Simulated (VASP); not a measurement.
Write an ASE script for VASP 6.6.1 that does the following.

* Task: single point
* Functional: PBEsol
* Potentials or basis: VASP PAW PBE potentials, release 54 (Hf_pv, Te)
* Cutoff: 520 eV
* k mesh: 8 × 8 × 4
* Occupations: gaussian, width 0.1 eV
* Spin: no spin polarisation
* Further INCAR settings: ALGO = Normal; EDIFF = 1.00e-07

The structure of HfTe2 lies in HfTe2.xyz:

```xyz
3
Lattice="3.9924001523 0.0000000000 0.0000000000 -1.9962000762 3.4575199540 0.0000000000 0.0000000000 0.0000000000 7.0323627100" Properties=species:S:1:pos:R:3 pbc="T T T"
Hf     0.0000000000      0.0000000000      0.0000000000
Te     1.9962000763      1.1525066512      5.2932548408
Te    -0.0000000002      2.3050133028      1.7391078692
```

The cell is a database's computed one.

The input as run:

run.py

```python
from ase.calculators.vasp import Vasp
from ase.dft.bandgap import bandgap
from ase.io import read

atoms = read('HfTe2.xyz')
calc = Vasp(
    directory='calc',
    xc='pbesol',
    pp='PBE',
    setups='recommended',
    pp_version='54',
    prec='Accurate',
    encut=520,
    ediff=1e-07,
    ismear=0,
    sigma=0.1,
    lreal=False,
    lasph=True,
    nelm=80,
    algo='Normal',
    isif=2,
    lwave=False,
    lcharg=True,
    lelf=True,
    lvhar=True,
    kpts=[8, 8, 4],
    gamma=True,
)
atoms.calc = calc

print('energy (eV):', atoms.get_potential_energy())
print('free energy (eV):', atoms.get_potential_energy(force_consistent=True))
print('forces (eV/A):')
print(atoms.get_forces())
print('stress (eV/A^3, Voigt):', atoms.get_stress())
print('Fermi level (eV):', calc.get_fermi_level())
gap, top, bottom = bandgap(calc)
print('band gap (eV):', gap, 'from (spin, k, band)', top, 'to', bottom)
```

Potentials or basis: VASP PAW PBE potentials, release 54 (Hf_pv, Te).

Run with:

```console
$ python run.py
```

Results of the run:

```json
{
 "Pressure": "-2.1 GPa",
 "Largest force": "0.023 eV/Å",
 "Band gap on the k mesh": "none (metal or under the smearing width)"
}
```

Caveat: the PAW data sets were made with another functional, which shifts forces and pressure a little; this functional lacks dispersion, which binds the layers, so the pressure and a relaxed spacing across them are unreliable.

Run time: 37 s on 1 thread of Intel(R) Xeon(R) 6975P-C (Granite Rapids), with other jobs on the host, peak memory 0.22 GiB.
